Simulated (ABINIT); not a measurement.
# PbSe (Clausthalite) (Fm-3m) in ABINIT: settings compared, part 2 of 2

ABINIT 10.8.3 (patched build). Earlier steps stand in the parts before.

**5. Band structure, PBE, spin-orbit coupling, no magnetisation**

Contents of run.abi:

```
# Datasets: ground state, then fixed potential
ndtset 2

# Pseudopotentials
pp_dirpath "./"
pseudos "Pb.GGA_PBE-JTH_sp.xml, Se.GGA_PBE-JTH.xml"

# Structure
acell 4.3284127397 4.3284127397 4.3284127397 Angstrom
rprim
     0.0000000000     0.7071067812     0.7071067812
     0.7071067812     0.0000000000     0.7071067812
     0.7071067812     0.7071067812     0.0000000000
ntypat 2
znucl 82 34
natom 2
typat 1 2
xred
     0.0000000000     0.0000000000     0.0000000000
     0.5000000000     0.5000000000     0.5000000000

# Plane-wave basis
ecut 408.170794 eV
pawecutdg 30.0

# Exchange and correlation
ixc 11

# Bands and occupations
occopt 3
tsmear 0.05 eV

# Spin
nspinor 2
nspden 1
pawspnorb 1

# SCF cycle
nstep 100

# Output
iomode 3
prtwf 0
prteig 0
prtebands 0
enunit 2
prtden1 1

# Dataset 1
kptopt1 4
ngkpt1 8 8 8
nshiftk1 1
shiftk1 0.0 0.0 0.0
nband1 18
tolvrs1 1.0e-9

# Dataset 2: bands along G-X-W-K-G-L-U-W-L-K
iscf2 -2
getden2 1
nband2 26
nbdbuf2 2
tolwfr2 1.0e-12
kptopt2 -9
ndivsm2 6
prteig2 1
prtvol2 -3
kptbounds2
     0.0000000000     0.0000000000     0.0000000000
     0.5000000000     0.0000000000     0.5000000000
     0.5000000000     0.2500000000     0.7500000000
     0.3750000000     0.3750000000     0.7500000000
     0.0000000000     0.0000000000     0.0000000000
     0.5000000000     0.5000000000     0.5000000000
     0.6250000000     0.2500000000     0.6250000000
     0.5000000000     0.2500000000     0.7500000000
     0.5000000000     0.5000000000     0.5000000000
     0.3750000000     0.3750000000     0.7500000000
```

Potentials or basis: JTH PAW PBE v2.0 sp.

Command:

```bash
$ abinit run.abi > log 2>&1
```

The run converged. Its results:

```yaml
Free_energy: -362.5738 eV
Pressure: 2.1 GPa
Band_gap_on_the_k_mesh: 0.11 eV, direct
Band_gap_along_the_path: 0.11 eV, direct
Valence_electrons_inside_the_program's_atomic_spheres: Pb 2.56; Se 3.90
```

Levels at the corners of the path, in eV from the valence-band top:
| point | band 8 | band 9 | band 10 | band 11 | band 12 | band 13 |
| --- | --- | --- | --- | --- | --- | --- |
| Γ | -1.57 | -1.57 | -1.57 | 3.30 | 3.30 | 5.57 |
| X | -3.38 | -2.92 | -2.92 | 3.73 | 3.73 | 4.77 |
| W | -4.08 | -0.71 | -0.71 | 1.81 | 1.81 | 5.02 |
| K | -2.77 | -2.23 | -2.23 | 3.15 | 3.15 | 4.24 |
| Γ | -1.57 | -1.57 | -1.57 | 3.30 | 3.30 | 5.57 |
| L | -1.31 | 0.00 | 0.00 | 0.11 | 0.11 | 1.51 |
| U | -2.77 | -2.23 | -2.23 | 3.15 | 3.15 | 4.24 |
| W | -4.08 | -0.71 | -0.71 | 1.81 | 1.81 | 5.02 |
| L | -1.31 | 0.00 | 0.00 | 0.11 | 0.11 | 1.51 |
| K | -2.77 | -2.23 | -2.23 | 3.15 | 3.15 | 4.24 |

Caveat: this set keeps more shells in the core, which shifts pressures and gaps.

**6. Band structure, BP86**

Changes to run.abi since step 5:

```diff
@@ -1,5 +1,3 @@
-# Datasets: ground state, then fixed potential
 ndtset 2
 
-# Pseudopotentials
 pp_dirpath "./"
@@ -7,3 +5,2 @@
 
-# Structure
 acell 4.3284127397 4.3284127397 4.3284127397 Angstrom
@@ -21,10 +18,7 @@
 
-# Plane-wave basis
-ecut 408.170794 eV
+ecut 15.0
 pawecutdg 30.0
 
-# Exchange and correlation
-ixc 11
+ixc -106132
 
-# Bands and occupations
 occopt 3
@@ -32,11 +26,4 @@
 
-# Spin
-nspinor 2
-nspden 1
-pawspnorb 1
-
-# SCF cycle
 nstep 100
 
-# Output
 iomode 3
@@ -45,7 +32,5 @@
 prtebands 0
-enunit 2
 prtden1 1
 
-# Dataset 1
-kptopt1 4
+kptopt1 1
 ngkpt1 8 8 8
@@ -53,9 +38,8 @@
 shiftk1 0.0 0.0 0.0
-nband1 18
+nband1 9
 tolvrs1 1.0e-9
 
-# Dataset 2: bands along G-X-W-K-G-L-U-W-L-K
 iscf2 -2
 getden2 1
-nband2 26
+nband2 13
 nbdbuf2 2
@@ -63,5 +47,4 @@
 kptopt2 -9
-ndivsm2 6
+ndivsm2 8
 prteig2 1
-prtvol2 -3
 kptbounds2
```

Potentials or basis: JTH PAW PBE v2.0 sp.

Command:

```bash
$ abinit run.abi > log 2>&1
```

It converged, with:

```
Free energy                                           : -363.3650 eV
Pressure                                              : 2.8 GPa
Band gap on the k mesh                                : 0.33 eV, direct
Band gap along the path                               : 0.33 eV, direct
Valence electrons inside the program's atomic spheres : Pb 2.54; Se 3.92
```

Levels at the corners of the path, in eV from the valence-band top:
```tsv
point	band 3	band 4	band 5	band 6	band 7	band 8
Γ	-1.81	-1.81	-1.81	4.70	4.70	4.70
X	-4.94	-3.19	-3.19	3.77	5.61	5.61
W	-4.19	-4.19	-0.77	1.87	5.03	5.03
K	-4.54	-2.69	-2.38	3.44	3.98	5.50
Γ	-1.81	-1.81	-1.81	4.70	4.70	4.70
L	-1.45	-1.45	0.00	0.33	1.68	1.68
U	-4.54	-2.69	-2.38	3.44	3.98	5.50
W	-4.19	-4.19	-0.77	1.87	5.03	5.03
L	-1.45	-1.45	0.00	0.33	1.68	1.68
K	-4.54	-2.69	-2.38	3.44	3.98	5.50
```

Caveat: the PAW data sets were made with another functional, which shifts forces and pressure a little; spin-orbit coupling is left out, which as a rule narrows the gap of such compounds by several tenths of an eV; this set keeps more shells in the core, which shifts pressures and gaps.

**7. Overview**

| task | level | potentials or basis | spin | cutoff (eV) | fine-grid cutoff | gap on the mesh (eV) | pressure (GPa) |
| --- | --- | --- | --- | --- | --- | --- | --- |
| equation of state | BP86 | JTH PAW PBE v2.0 sp | off | 408 | 816.342 eV | - | - |
| band structure | PBE | JTH PAW PBE v2.0 | off | 463 | 925.187 eV | 0.29 | - |
| equation of state | revPBE | JTH PAW PBE v2.0 | off | 463 | 925.187 eV | - | - |
| band structure | PBE | JTH PAW PBE v2.0 sp | SOC, no magnetisation | 408 | 816.342 eV | 0.11 | 2.1 |
| band structure | BP86 | JTH PAW PBE v2.0 sp | off | 408 | 816.342 eV | 0.33 | 2.8 |

Alike in all rows: cell as given; k mesh 8 × 8 × 8; smearing fermi-dirac 0.05 eV.

Caveats: the PAW data sets were made with another functional, which shifts forces and pressure a little (some runs); this set keeps more shells in the core, which shifts pressures and gaps (some runs); pressures at fixed basis lie under the slope of the energies (some runs); spin-orbit coupling is left out, which as a rule narrows the gap of such compounds by several tenths of an eV (some runs); the minimum lies near or beyond the end of the volumes run (some runs).

Total energies depend on the potentials used, so only differences within one code and one set of settings carry meaning.

**8. How close it comes**

Step 2. The cell as given is a measured one (28.67 Å³/atom); BP86 puts the equilibrium volume +5.3 % from it, thermal expansion not counted.

Step 3. Against the measured gap of PbSe, 0.15 eV (direct; 4.2 K; a printed reference work, monograph), the calculated 0.29 eV is off by +0.14 eV. 2 values of this kind are on record (0.15 to 0.28 eV); this one was drawn at random. Spin-orbit coupling on Pb, Se is left out. The value is that of PBE on a finite k mesh, which can miss the band edges, without temperature or zero-point motion.

Step 5. A measured gap of PbSe is 0.28 eV (direct; 300 K; a printed reference work, monograph); the calculated 0.11 eV misses it by -0.17 eV. 2 values of this kind are on record (0.15 to 0.28 eV); this one was drawn at random. The value is that of PBE, without temperature or zero-point motion. Semilocal functionals fall short of measured gaps as a rule.

Step 6. Against the measured gap of PbSe, 0.28 eV (direct; 300 K; a printed reference work, monograph), the calculated 0.33 eV is off by +0.05 eV. 2 values of this kind are on record (0.15 to 0.28 eV); this one was drawn at random. Spin-orbit coupling on Pb, Se is left out. The value is that of BP86, without temperature or zero-point motion.
